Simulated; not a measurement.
What strain does to CdO2H2 (P-3m1)

A 5-atom cell of CdO2H2 (P-3m1) from a materials database, relaxed with r2SCAN+rVV10. Space group P-3m1 (No. 164), trigonal; a = 3.502 Å, c = 4.569 Å in the conventional setting, 9.71 Å³ an atom. Cd has 6 O at 2.30 Å; H has 1 O at 0.97 Å; O has 1 H at 0.97 Å and 3 Cd at 2.30 Å.

The axes x, y and z are those of this cell:
```yaml
crystal:
  lattice:
    - [3.50197, 0.00000, 0.00000]
    - [-1.75099, 3.03280, 0.00000]
    - [0.00000, 0.00000, 4.56918]
  atoms:
    - { symbol: Cd, position: [0.00000, 0.00000, 0.00000] }
    - { symbol: H, position: [0.66667, 0.33333, 0.54687] }
    - { symbol: H, position: [0.33333, 0.66667, 0.45313] }
    - { symbol: O, position: [0.66667, 0.33333, 0.75821] }
    - { symbol: O, position: [0.33333, 0.66667, 0.24179] }
```

Unstrained: The PBE gap is indirect, 1.780 eV (M to Γ), below the direct gap of 2.152 eV at Γ. r2SCAN gives an indirect gap of 2.305 eV, from M to Γ; the least direct gap is 2.686 eV at Γ. HSE06 gives an indirect gap of 3.429 eV, from M to Γ; the least direct gap is 3.848 eV at Γ. Meshes: PBE 12×12×6, r2SCAN 12×12×6, HSE06 6×6×4. Strains are changes of length per length. After each strain the atoms were relaxed again with r2SCAN+rVV10 within the symmetry that the strain leaves, so tilts or polar shifts that break it weren't tested; points keep the names that they have in the unstrained zone. No spin polarisation and no zero-point or thermal motion.

Changes of the least gap in eV (an overlap counts as a negative gap):
```tsv
strain	volume change (%)	space group	PBE	r2SCAN	HSE06
uniaxial -5.01 % along y	-5.0	C2/m	+0.070	+0.081	+0.090
isotropic -3.73 % on every length	-10.8	P-3m1	+0.142	+0.163	+0.172
uniaxial +2.02 % along z	+2.0	P-3m1	+0.011	+0.009	+0.012
```

Uniaxial -5.01 % along y, other directions held. HSE06: the gap goes from 3.429 to 3.519 eV (+0.090 eV). Stress change with PBE, compression positive: xx +3.84, yy +6.61, zz +2.37, yz +0.25 GPa.

Isotropic -3.73 % on every length. HSE06: the gap goes from 3.429 to 3.601 eV (+0.172 eV). Stress change with PBE, compression positive: xx +10.78, yy +10.78, zz +8.16 GPa. For HSE06, dE_g/d ln V = -1.5 eV over this step.

Uniaxial +2.02 % along z, other directions held. HSE06: the gap goes from 3.429 to 3.441 eV (+0.012 eV). Stress change with PBE, compression positive: xx -0.61, yy -0.61, zz -1.26 GPa.

The runs are scalar-relativistic, without spin-orbit coupling.

The meshes of the hybrids are coarse, so their gaps aren't converged to the digits shown.

Wall times with 5 atoms in the input: PBE single point (4 runs), 1.7 to 3.7 s each; r2SCAN single point (4 runs), 3.9 to 8.6 s each; HSE06 single point (4 runs), 27 to 33 s each. They ran on 4 threads of Arm Neoverse V1. Launch command: `dft run input.yaml --threads 4 --pin off --max-ram 4608MiB --backend cpu --events-out ev --progress --plain --runs-dir out`. The times give a sense of scale, and aren't a controlled comparison. The hosts were shared with other jobs. The program was a development build.
